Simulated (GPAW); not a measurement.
Runs of GPAW 26.7.0 on GaAs. It takes space group P6_3mc (No. 186, hexagonal). The conventional cell has a = 3.994 Å, b = 3.994 Å, c = 6.586 Å, α = 90.00°, β = 90.00°, γ = 120.00°. As (site symmetry 3m) has 4 Ga at 2.45 to 2.46 Å as nearest neighbours. Ga (site symmetry 3m) is surrounded by 4 As at 2.45 to 2.46 Å. Measurements of this composition are mostly on another form, of space group No. 216.

```tsv
task	level	potentials or basis	spin	cell	k mesh	cutoff (eV)	band path	band points	data set	hybrids on these orbitals	oneshot functional	grid spacing	gap on the mesh (eV)	pressure (GPa)	largest force (eV/Å)
band structure	PBE	JTH PAW 2.0, PBE, pw	off	as given	6 × 6 × 3	600	GMKGALHA,LM,KH	80	As jth, Ga jth	-	-	-	0.46	2.8	0.02
one-shot levels of the hybrid HSE06	PBE	GPAW PAW data sets (gpaw-data 1.2.1), pw	off	as given	5 × 5 × 3	500	-	-	-	["HSE06", "YS-PBE0", "B3LYP"]	HSE06	-	(a)	3.8	0.03
band structure	PBE	GPAW PAW data sets (gpaw-data 1.2.1), fd	off	as given	6 × 6 × 3	-	GMKGALHA,LM,KH	80	-	-	-	0.2 Å	0.54	-	0.03
one-shot levels of the hybrid HSE06	LDA	the program's PAW data sets (release 1.2.1) made for this functional, pw	off	as given	5 × 5 × 3	500	-	-	-	["HSE06", "EXX", "B3LYP"]	HSE06	-	0.31	-1.3	0.01
band structure	PBE	GPAW PAW data sets (gpaw-data 1.2.1), lcao:dzp	off	as given	6 × 6 × 3	-	GMKGALHA,LM,KH	60	-	-	-	0.16 Å	0.51	-	0.03
band structure	vdW-DF-cx	GPAW PAW data sets (gpaw-data 1.2.1), pw	SOC, no magnetisation	as given	6 × 6 × 3	600	GMKGALHA,LM,KH	100	-	-	-	-	(b)	-	0.03
relaxation of cell and atoms	PBE+D3	GPAW PAW data sets (gpaw-data 1.2.1), pw	off	relaxed	6 × 6 × 3	600	-	-	-	-	-	-	0.29	0.1	0.02
```

Alike in all rows: smearing fermi-dirac 0.05 eV.

Q: Estimate the missing entries.

A: (a) 0.53; (b) 0.42.

Caveats: the cutoff is short for stress and forces, so pressures can be off by a GPa or more (some runs); energy and the plain gap are those of the semilocal run (some runs); the hybrids' values are one shot on its orbitals and mesh (some runs); the real-space grid adds noise to forces (some runs); the program truncates these outside data sets (some runs); the basis of atomic orbitals isn't converged, which shifts pressures, moduli and gaps (some runs); spin-orbit coupling was added after a scalar SCF, so levels and gaps hold it while energy, forces, pressure and moments don't (some runs).

A k mesh can miss the band edges, and rows without SOC leave out spin-orbit coupling on As, Ga.

The runs don't all hold the same shells in valence.

Time and hardware: 7 timed runs behind this (inputs of 4 atoms) needed 60 s to 12 min of wall time each (median 2.8 min), on one thread of Intel Xeon Platinum 8375C (Ice Lake) or Intel Xeon Platinum 8488C (Sapphire Rapids). Of these: PBE+D3 cell relaxation, 60 s; vdW-DF-cx band structure, 76 s; PBE band structure (3 runs), 2.4 to 4.1 min each. This isn't a like-for-like benchmark. The hosts were shared, so the times are rough.
